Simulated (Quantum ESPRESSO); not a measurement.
# MnAu (Pm-3m) in Quantum ESPRESSO: further runs

Runs on MnAu. Level: PBEsol+U. Tasks: single point.

Program: Quantum ESPRESSO 7.5. These are calculated values, not measurements. Logs are shortened: lines on timing, memory, paths and dates and some standing lists are left out, and cuts for length are marked.

### Step 1. The crystal as given

The structure is cubic, space group Pm-3m (No. 221). Conventional cell: a = 3.208 Å, b = 3.208 Å, c = 3.208 Å, α = 90.00°, β = 90.00°, γ = 90.00°. Au (site symmetry m-3m) is surrounded by 8 Mn at 2.78 Å. Around Mn (site symmetry m-3m) lie 8 Au at 2.78 Å.

The cell comes from a database or a generator and needn't be the stable form of this composition.

### Step 2. Single point, PBEsol+U, collinear spin, ferromagnetic start

pw.in

```
&CONTROL
  calculation = 'scf'
  prefix = 'pwscf'
  outdir = './tmp'
  pseudo_dir = './pseudo'
  tprnfor = .true.
  tstress = .true.
  disk_io = 'nowf'
/
&SYSTEM
  ibrav = 0
  nat = 2
  ntyp = 2
  ecutwfc = 45
  ecutrho = 360
  nbnd = 23
  occupations = 'smearing'
  smearing = 'fd'
  degauss = 0.00367493
  nspin = 2
  starting_magnetization(1) = 0
  starting_magnetization(2) = 0.2667
/
&ELECTRONS
  conv_thr = 4d-10
  electron_maxstep = 120
  mixing_beta = 0.3
/
ATOMIC_SPECIES
Au   196.9666 au_pbesol_v1.uspp.F.UPF
Mn    54.9380 mn_pbesol_v1.5.uspp.F.UPF
CELL_PARAMETERS angstrom
   3.2077580700    0.0000000000    0.0000000000
   0.0000000000    3.2077580700    0.0000000000
   0.0000000000    0.0000000000    3.2077580700
ATOMIC_POSITIONS crystal
Au     0.0000000000    0.0000000000    0.0000000000
Mn     0.5000000000    0.5000000000    0.5000000000
K_POINTS automatic
8 8 8 0 0 0
HUBBARD {ortho-atomic}
U Au-5d 5.0
U Mn-3d 5.0
```

Potentials or basis: GBRV 1.5 PBEsol.

On the command line:

```bash
$ OMP_NUM_THREADS=1 mpirun -n 2 pw.x -nk 2 -in pw.in > pw.out
```

pw.out:

```text
This program is part of the open-source Quantum ESPRESSO suite
     for quantum simulation of materials; please cite
[... 6 lines left out ...]
     using ibrav=0 with symmetry is DISCOURAGED, use correct ibrav instead

     K-points division:     npool     =       2
     Subspace diagonalization in iterative solution of the eigenvalue problem:
     a serial algorithm will be used

     G-vector sticks info
     --------------------
     sticks:   dense  smooth     PW     G-vecs:    dense   smooth      PW
     Sum        1049     517    177                25677     9045    1647

     Using Slab Decomposition

     bravais-lattice index     =            0
     lattice parameter (alat)  =       6.0618  a.u.
     unit-cell volume          =     222.7416 (a.u.)^3
     number of atoms/cell      =            2
     number of atomic types    =            2
     number of electrons       =        26.00
     number of Kohn-Sham states=           23
     kinetic-energy cutoff     =      45.0000  Ry
     charge density cutoff     =     360.0000  Ry
     scf convergence threshold =      4.0E-10
     mixing beta               =       0.3000
     number of iterations used =            8  plain     mixing
     Exchange-correlation= SLA  PW   PSX  PSC
                           (   1   4  10   8   0   0   0)
     Hubbard projectors: ortho-atomic
     Hubbard parameters of DFT+U (Dudarev formulation) in eV:
     U(Au-5d) =  5.0000
     U(Mn-3d) =  5.0000

     Internal variables: lda_plus_u =T, lda_plus_u_kind = 0

     Internal variables: orbital_resolved =F, hub_pot_fix =F, apply_U = F

     celldm(1)=   6.061784  celldm(2)=   0.000000  celldm(3)=   0.000000
     celldm(4)=   0.000000  celldm(5)=   0.000000  celldm(6)=   0.000000

     crystal axes: (cart. coord. in units of alat)
               a(1) = (   1.000000   0.000000   0.000000 )
               a(2) = (   0.000000   1.000000   0.000000 )
               a(3) = (   0.000000   0.000000   1.000000 )

     reciprocal axes: (cart. coord. in units 2 pi/alat)
               b(1) = (  1.000000  0.000000  0.000000 )
               b(2) = (  0.000000  1.000000  0.000000 )
               b(3) = (  0.000000  0.000000  1.000000 )

     PseudoPot. # 1 for Au read from file:
     au_pbesol_v1.uspp.F.UPF
     Pseudo is Ultrasoft + core correction, Zval = 11.0
     Generated by new atomic code, or converted to UPF format
     Using radial grid of  985 points,  7 beta functions with:
                l(1) =   0
                l(2) =   0
                l(3) =   1
                l(4) =   1
                l(5) =   2
                l(6) =   2
                l(7) =   3
     Q(r) pseudized with  6 coefficients,  rinner =    1.900   1.900   1.900
                                                       1.900   1.900   1.900
                                                       1.900

     PseudoPot. # 2 for Mn read from file:
     mn_pbesol_v1.5.uspp.F.UPF
     Pseudo is Ultrasoft + core correction, Zval = 15.0
     Generated by new atomic code, or converted to UPF format
     Using radial grid of  859 points,  6 beta functions with:
                l(1) =   0
                l(2) =   0
                l(3) =   1
                l(4) =   1
                l(5) =   2
                l(6) =   2
     Q(r) pseudized with  8 coefficients,  rinner =    0.950   0.950   0.950
                                                       0.950   0.950

     atomic species   valence    mass     pseudopotential
     Au               11.00   196.96660     Au( 1.00)
     Mn               15.00    54.93800     Mn( 1.00)

     Starting magnetic structure
     atomic species   magnetization
     Au              0.000
     Mn              0.267

     48 Sym. Ops., with inversion, found

   Cartesian axes

     site n.     atom                  positions (alat units)
         1        Au     tau(   1) = (   0.0000000   0.0000000   0.0000000  )
         2        Mn     tau(   2) = (   0.5000000   0.5000000   0.5000000  )

     number of k points=    35  Fermi-Dirac smearing, width (Ry)=  0.0037
                       cart. coord. in units 2pi/alat
        k(    1) = (   0.0000000   0.0000000   0.0000000), wk =   0.0019531
        k(    2) = (   0.0000000   0.0000000   0.1250000), wk =   0.0117188
        k(    3) = (   0.0000000   0.0000000   0.2500000), wk =   0.0117188
        k(    4) = (   0.0000000   0.0000000   0.3750000), wk =   0.0117188
        k(    5) = (   0.0000000   0.0000000  -0.5000000), wk =   0.0058594
        k(    6) = (   0.0000000   0.1250000   0.1250000), wk =   0.0234375
[... 27 lines left out ...]
        k(   34) = (   0.3750000  -0.5000000  -0.5000000), wk =   0.0117188
        k(   35) = (  -0.5000000  -0.5000000  -0.5000000), wk =   0.0019531

     Dense  grid:    25677 G-vectors     FFT dimensions: (  40,  40,  40)

     Smooth grid:     9045 G-vectors     FFT dimensions: (  25,  25,  25)

     Check: negative core charge=   -0.000009
     Generating pointlists ...
     new r_m :   0.3572 (alat units)  2.1655 (a.u.) for type    1
     new r_m :   0.3572 (alat units)  2.1655 (a.u.) for type    2

     Initial potential from superposition of free atoms

     starting charge      25.4998, renormalised to      26.0000

     STARTING HUBBARD OCCUPATIONS:

     =================== HUBBARD OCCUPATIONS ===================
     ------------------------ ATOM    1 ------------------------
     Tr[ns(  1)] (up, down, total) =   5.00000  5.00000 10.00000
     Atomic magnetic moment for atom   1 =   0.00000
     SPIN  1
     eigenvalues:
       1.000  1.000  1.000  1.000  1.000
     eigenvectors (columns):
       1.000  0.000  0.000  0.000  0.000
       0.000  1.000  0.000  0.000  0.000
       0.000  0.000  1.000  0.000  0.000
       0.000  0.000  0.000  1.000  0.000
       0.000  0.000  0.000  0.000  1.000
     occupation matrix ns (before diag.):
       1.000  0.000  0.000  0.000  0.000
       0.000  1.000  0.000  0.000  0.000
[... 39 lines left out ...]
     eigenvectors (columns):
       1.000  0.000  0.000  0.000  0.000
       0.000  1.000  0.000  0.000  0.000
       0.000  0.000  1.000  0.000  0.000
       0.000  0.000  0.000  1.000  0.000
       0.000  0.000  0.000  0.000  1.000
     occupation matrix ns (before diag.):
       0.000  0.000  0.000  0.000  0.000
       0.000  0.000  0.000  0.000  0.000
       0.000  0.000  0.000  0.000  0.000
       0.000  0.000  0.000  0.000  0.000
       0.000  0.000  0.000  0.000  0.000

     Number of occupied Hubbard levels =   15.0000

     Atomic wfc used for Hubbard projectors are orthogonalized

     Starting wfcs are   22 randomized atomic wfcs +    1 random wfcs

     Self-consistent Calculation

     iteration #  1     ecut=    45.00 Ry     beta= 0.30
     Davidson diagonalization with overlap
     ethr =  1.00E-02,  avg # of iterations =  4.9

     =================== HUBBARD OCCUPATIONS ===================
     ------------------------ ATOM    1 ------------------------
     Tr[ns(  1)] (up, down, total) =   4.79623  4.73062  9.52685
     Atomic magnetic moment for atom   1 =   0.06560
     SPIN  1
     eigenvalues:
       0.949  0.949  0.949  0.975  0.975
     eigenvectors (columns):
      -0.000 -0.000 -0.000  0.453 -0.892
      -0.285  0.632 -0.721 -0.000  0.000
      -0.391  0.610  0.689 -0.000 -0.000
       0.000  0.000  0.000 -0.892 -0.453
[... 107 lines left out ...]
     total magnetization       =     4.72 Bohr mag/cell
     absolute magnetization    =     4.81 Bohr mag/cell

     iteration #  6     ecut=    45.00 Ry     beta= 0.30
     Davidson diagonalization with overlap
     c_bands:  1 eigenvalues not converged
     ethr =  1.16E-07,  avg # of iterations =  5.2

     negative rho (up, down):  0.000E+00 3.997E-04

     total energy              =    -325.65219847 Ry
     estimated scf accuracy    <       0.00001296 Ry
[... 52 lines left out ...]
     iteration # 11     ecut=    45.00 Ry     beta= 0.30
     Davidson diagonalization with overlap
     ethr =  7.73E-12,  avg # of iterations =  1.4

     negative rho (up, down):  0.000E+00 3.982E-04

     Magnetic moment per site  (integrated on atomic sphere of radius R)
     atom   1 (R=0.357)  charge=  9.2353  magn=  0.0364
     atom   2 (R=0.357)  charge= 13.4952  magn=  4.5132

     End of self-consistent calculation

     =================== HUBBARD OCCUPATIONS ===================
     ------------------------ ATOM    1 ------------------------
     Tr[ns(  1)] (up, down, total) =   4.85485  4.79439  9.64924
     Atomic magnetic moment for atom   1 =   0.06046
     SPIN  1
     eigenvalues:
       0.963  0.963  0.963  0.982  0.982
     eigenvectors (columns):
      -0.000 -0.000 -0.000  0.297 -0.955
      -0.294  0.695 -0.657 -0.000  0.000
      -0.389  0.540  0.746 -0.000 -0.000
       0.000  0.000  0.000 -0.955 -0.297
       0.873  0.475  0.111  0.000 -0.000
     occupation matrix ns (before diag.):
       0.982 -0.000  0.000  0.000  0.000
      -0.000  0.963 -0.000  0.000  0.000
[... 39 lines left out ...]
     eigenvectors (columns):
      -0.401  0.916 -0.000  0.000  0.000
      -0.000  0.000  0.313  0.825 -0.471
      -0.000 -0.000  0.348  0.362  0.865
       0.916  0.401  0.000  0.000 -0.000
       0.000 -0.000 -0.884  0.434  0.173
     occupation matrix ns (before diag.):
       0.026 -0.000  0.000  0.000  0.000
      -0.000  0.066 -0.000  0.000  0.000
       0.000 -0.000  0.066  0.000  0.000
       0.000  0.000  0.000  0.026 -0.000
       0.000  0.000  0.000 -0.000  0.066

     Number of occupied Hubbard levels =   14.8336

 ------ SPIN UP ------------

          k = 0.0000 0.0000 0.0000 (  1141 PWs)   bands (ev):

   -67.4828 -36.3129 -36.3129 -36.3129   5.3138   6.2031   6.2031   8.1628
     8.1628   8.1628   9.5226   9.5226  10.4943  10.4943  10.4943  20.6696
    20.6696  20.6696  26.0585  27.7716  27.7716  32.1938  32.1938
[... 195 lines left out ...]
   -67.4800 -36.3381 -36.3381 -36.3349   7.1238   7.2516   7.2516   7.7905
     8.3809   8.3809   9.5139   9.5164   9.9583  10.0642  17.4199  18.2469
    18.2469  19.4343  21.5096  22.1198  22.9150  22.9150  35.9308

          k =-0.5000-0.5000-0.5000 (  1088 PWs)   bands (ev):

   -67.4783 -36.3388 -36.3388 -36.3388   7.3138   7.3138   7.3138   8.0536
     8.0536   8.0536   9.5173   9.5173  10.0716  10.0716  18.1527  19.6413
    19.8492  19.8492  19.8492  21.2950  21.2950  21.2950  35.9329

 ------ SPIN DOWN ----------

          k = 0.0000 0.0000 0.0000 (  1141 PWs)   bands (ev):

   -62.4188 -31.3556 -31.3556 -31.3556   5.8450   7.1893   7.1893   9.2828
     9.2828   9.2828  17.4338  17.4338  18.4845  18.4845  18.4845  21.4030
    21.4030  21.4030  27.4355  29.1530  29.1530  32.4771  32.4772
[... 195 lines left out ...]
   -62.4150 -31.3869 -31.3869 -31.3825   7.4369   7.6507   7.6507   9.6955
    10.1458  14.5361  14.9000  14.9000  18.6994  18.9625  18.9754  20.6040
    20.6040  21.2367  22.8834  23.5507  24.1287  24.1287  35.9894

          k =-0.5000-0.5000-0.5000 (  1088 PWs)   bands (ev):

   -62.4133 -31.3877 -31.3877 -31.3877   7.5187   7.5187   7.5187  10.1531
    10.1531  14.9872  14.9872  14.9872  18.1565  18.9810  18.9810  21.6979
    22.2207  22.2207  22.2207  22.3029  22.3029  22.3029  35.9928

     the Fermi energy is    15.0559 ev

!    total energy              =    -325.65220221 Ry
     estimated scf accuracy    <          1.0E-10 Ry
     smearing contrib. (-TS)   =      -0.00023538 Ry
     internal energy E=F+TS    =    -325.65196683 Ry

     The total energy is F=E-TS. E is the sum of the following terms:
     one-electron contribution =    -102.70238703 Ry
     hartree contribution      =      71.06487916 Ry
     xc contribution           =     -88.52473844 Ry
     ewald contribution        =    -205.60675726 Ry
     Hubbard energy            =       0.11703673 Ry

     total magnetization       =     4.72 Bohr mag/cell
     absolute magnetization    =     4.82 Bohr mag/cell

     convergence has been achieved in  11 iterations

     negative rho (up, down):  0.000E+00 3.982E-04

     Forces acting on atoms (cartesian axes, Ry/au):

     atom    1 type  1   force =     0.00000000    0.00000000    0.00000000
     atom    2 type  2   force =     0.00000000    0.00000000    0.00000000

     Total force =     0.000000     Total SCF correction =     0.000000

     Computing stress (Cartesian axis) and pressure

     negative rho (up, down):  0.000E+00 3.982E-04
          total   stress  (Ry/bohr**3)                   (kbar)     P=       93.12
   0.00063300   0.00000000   0.00000000           93.12        0.00        0.00
   0.00000000   0.00063300   0.00000000            0.00       93.12        0.00
   0.00000000   0.00000000   0.00063300            0.00        0.00       93.12

=------------------------------------------------------------------------------=
   JOB DONE.
=------------------------------------------------------------------------------=
```

Run time: 10 s. Hardware: 2 MPI ranks of AMD EPYC 9R45 (Zen 5), shared host; peak memory 0.34 GiB.

Results:

```
Free energy                                           : -4430.7239 eV
Pressure                                              : 9.3 GPa
Band gap on the k mesh                                : none (metal or under the smearing width)
Net moment                                            : 4.72 μB per cell
Absolute moment                                       : 4.82 μB per cell
Site moments                                          : Au +0.04; Mn +4.51 μB
Valence electrons inside the program's atomic spheres : Au 9.24; Mn 13.50
```

Eigenvalues of the final occupation matrices:
```tsv
site	spin	trace	eigenvalues
Au 1 5d	1	4.85	0.96 0.96 0.96 0.98 0.98
Au 1 5d	2	4.79	0.95 0.95 0.95 0.97 0.97
Mn 2 3d	1	4.93	0.98 0.98 0.98 0.99 0.99
Mn 2 3d	2	0.25	0.03 0.03 0.07 0.07 0.07
```

Caveat: the U is typed as a test and isn't derived for this compound.

### Step 3. Single point, PBEsol+U, collinear spin, ferromagnetic start

pw.in: that of step 2 with these lines changed.

```diff
@@ -41,3 +41,3 @@
 HUBBARD {ortho-atomic}
-U Au-5d 5.0
-U Mn-3d 5.0
+U Au-5d 6.0
+U Mn-3d 6.0
```

Potentials or basis: GBRV 1.5 PBEsol.

On the command line:

```bash
$ OMP_NUM_THREADS=1 mpirun -n 2 pw.x -nk 2 -in pw.in > pw.out
```

Wall time 10 s (2 MPI ranks of AMD EPYC 9R45 (Zen 5), shared host); peak memory 0.34 GiB.

It converged, with:

```yaml
Free_energy: -4430.4218 eV
Pressure: 11.5 GPa
Band_gap_on_the_k_mesh: none (metal or under the smearing width)
Net_moment: 4.75 μB per cell
Absolute_moment: 4.86 μB per cell
Site_moments: Au +0.02; Mn +4.56 μB
Valence_electrons_inside_the_program's_atomic_spheres: Au 9.25; Mn 13.48
```

Levels at points of the mesh, in eV from the Fermi level:
Spin up:
```
              k point  band 12  band 13  band 14  band 15  band 16  band 17  band 18  band 19
   (0.00, 0.00, 0.00)    -6.12    -5.10    -5.10    -5.10     5.53     5.53     5.53    10.93
  (0.00, 0.00, -0.50)    -6.94    -6.53    -6.13    -3.89    -3.69    11.30    11.46    11.46
 (0.00, -0.50, -0.50)    -5.47    -4.89    -4.89    -1.55    -1.55     1.51     4.15    12.20
(-0.50, -0.50, -0.50)    -6.22    -5.42    -5.42     3.07     4.46     4.70     4.70     4.70
```
Spin down:
| k point | band 9 | band 10 | band 11 | band 12 | band 13 | band 14 |
| --- | --- | --- | --- | --- | --- | --- |
| (0.00, 0.00, 0.00) | -6.19 | -6.19 | 2.70 | 2.70 | 3.79 | 3.79 |
| (0.00, 0.00, -0.50) | -6.05 | -4.28 | -3.49 | 1.99 | 2.48 | 2.48 |
| (0.00, -0.50, -0.50) | -5.40 | -1.25 | -0.97 | -0.97 | 2.81 | 3.71 |
| (-0.50, -0.50, -0.50) | -5.35 | 0.17 | 0.17 | 0.17 | 3.07 | 4.28 |

Eigenvalues of the final occupation matrices:
| site | spin | trace | eigenvalues |
| --- | --- | --- | --- |
| Au 1 5d | 1 | 4.86 | 0.96 0.96 0.96 0.98 0.98 |
| Au 1 5d | 2 | 4.81 | 0.96 0.96 0.96 0.97 0.97 |
| Mn 2 3d | 1 | 4.94 | 0.99 0.99 0.99 0.99 0.99 |
| Mn 2 3d | 2 | 0.21 | 0.02 0.02 0.05 0.05 0.05 |

Caveat: the U is typed as a test and isn't derived for this compound.

### Step 4. Single point, PBEsol+U, collinear spin, ferromagnetic start

pw.in: that of step 3 with these lines changed.

```diff
@@ -7,3 +7,3 @@
   tstress = .true.
-  disk_io = 'nowf'
+  disk_io = 'low'
 /
@@ -41,3 +41,3 @@
 HUBBARD {ortho-atomic}
-U Au-5d 6.0
-U Mn-3d 6.0
+U Au-5d 8.0
+U Mn-3d 8.0
```

pp_density.in

```
&INPUTPP
  prefix = 'pwscf'
  outdir = './tmp'
  filplot = 'density.dat'
  plot_num = 0
/
&PLOT
  nfile = 1
  filepp(1) = 'density.dat'
  iflag = 3
  output_format = 6
  fileout = 'density.cube'
/
```

pp_potential.in

```
&INPUTPP
  prefix = 'pwscf'
  outdir = './tmp'
  filplot = 'potential.dat'
  plot_num = 11
/
&PLOT
  nfile = 1
  filepp(1) = 'potential.dat'
  iflag = 3
  output_format = 6
  fileout = 'potential.cube'
/
```

pp_spin.in

```
&INPUTPP
  prefix = 'pwscf'
  outdir = './tmp'
  filplot = 'spin.dat'
  plot_num = 6
/
&PLOT
  nfile = 1
  filepp(1) = 'spin.dat'
  iflag = 3
  output_format = 6
  fileout = 'spin.cube'
/
```

On the command line:

```bash
$ OMP_NUM_THREADS=1 mpirun -n 2 pw.x -nk 2 -in pw.in > pw.out
$ OMP_NUM_THREADS=1 mpirun -n 1 pp.x -in pp_density.in > pp_density.out
$ OMP_NUM_THREADS=1 mpirun -n 1 pp.x -in pp_potential.in > pp_potential.out
$ OMP_NUM_THREADS=1 mpirun -n 1 pp.x -in pp_spin.in > pp_spin.out
```

Run time: 14 s. Hardware: 2 MPI ranks of AMD EPYC 9R45 (Zen 5), shared host; peak memory 0.34 GiB.

It converged, with:

```
Free energy                                           : -4429.9093 eV
Pressure                                              : 15.9 GPa
Band gap on the k mesh                                : none (metal or under the smearing width)
Net moment                                            : 4.86 μB per cell
Absolute moment                                       : 4.94 μB per cell
Site moments                                          : Au +0.02; Mn +4.64 μB
Valence electrons inside the program's atomic spheres : Au 9.29; Mn 13.47
```

Levels at points of the mesh, in eV from the Fermi level:
Spin up:
| k point | band 12 | band 13 | band 14 | band 15 | band 16 | band 17 | band 18 | band 19 |
| --- | --- | --- | --- | --- | --- | --- | --- | --- |
| (0.00, 0.00, 0.00) | -7.12 | -6.01 | -6.01 | -6.01 | 5.49 | 5.49 | 5.49 | 10.91 |
| (0.00, 0.00, -0.50) | -7.72 | -7.70 | -6.87 | -4.19 | -3.99 | 11.22 | 11.44 | 11.44 |
| (0.00, -0.50, -0.50) | -6.24 | -5.83 | -5.83 | -1.59 | -1.59 | 1.44 | 4.04 | 12.11 |
| (-0.50, -0.50, -0.50) | -7.39 | -6.18 | -6.18 | 3.14 | 4.35 | 4.64 | 4.64 | 4.64 |
Spin down:
| k point | band 7 | band 8 | band 9 | band 10 | band 11 | band 12 | band 13 | band 14 | band 15 | band 16 |
| --- | --- | --- | --- | --- | --- | --- | --- | --- | --- | --- |
| (0.00, 0.00, 0.00) | -9.08 | -6.93 | -6.93 | -6.93 | 3.55 | 3.55 | 4.72 | 4.72 | 4.72 | 6.30 |
| (0.00, 0.00, -0.50) | -7.62 | -7.62 | -6.81 | -4.24 | -3.75 | 2.85 | 3.35 | 3.35 | 4.44 | 5.13 |
| (0.00, -0.50, -0.50) | -7.63 | -7.63 | -6.16 | -0.99 | -0.96 | -0.96 | 3.46 | 4.62 | 4.62 | 5.14 |
| (-0.50, -0.50, -0.50) | -8.68 | -6.11 | -6.11 | 0.78 | 0.78 | 0.78 | 3.16 | 5.18 | 5.18 | 6.52 |

Eigenvalues of the final occupation matrices:
| site | spin | trace | eigenvalues |
| --- | --- | --- | --- |
| Au 1 5d | 1 | 4.87 | 0.97 0.97 0.97 0.99 0.99 |
| Au 1 5d | 2 | 4.84 | 0.96 0.96 0.96 0.98 0.98 |
| Mn 2 3d | 1 | 4.96 | 0.99 0.99 0.99 0.99 0.99 |
| Mn 2 3d | 2 | 0.14 | 0.02 0.02 0.04 0.04 0.04 |

Caveat: the U is typed as a test and isn't derived for this compound. The state reached can hang on the start; a lower one may exist.

### Step 5. Overview

```tsv
U	gap on the mesh (eV)	pressure (GPa)	moment (μB)
Au d U = 5 eV, Mn d U = 5 eV	none	9.3	4.72
Au d U = 6 eV, Mn d U = 6 eV	none	11.5	4.75
Au d U = 8 eV, Mn d U = 8 eV	none	15.9	4.86
```

Alike in all rows: task single point; level PBEsol+U; potentials or basis GBRV 1.5 PBEsol; spin collinear, ferromagnetic start; cell as given; k mesh 8 × 8 × 8; cutoff (eV) 612; smearing fermi-dirac 0.05 eV.

Every run on the cell as given and a fine mesh finds a metal.

Caveats: the U is typed as a test and isn't derived for this compound.

Absolute energies hang on the potentials; compare differences alone.
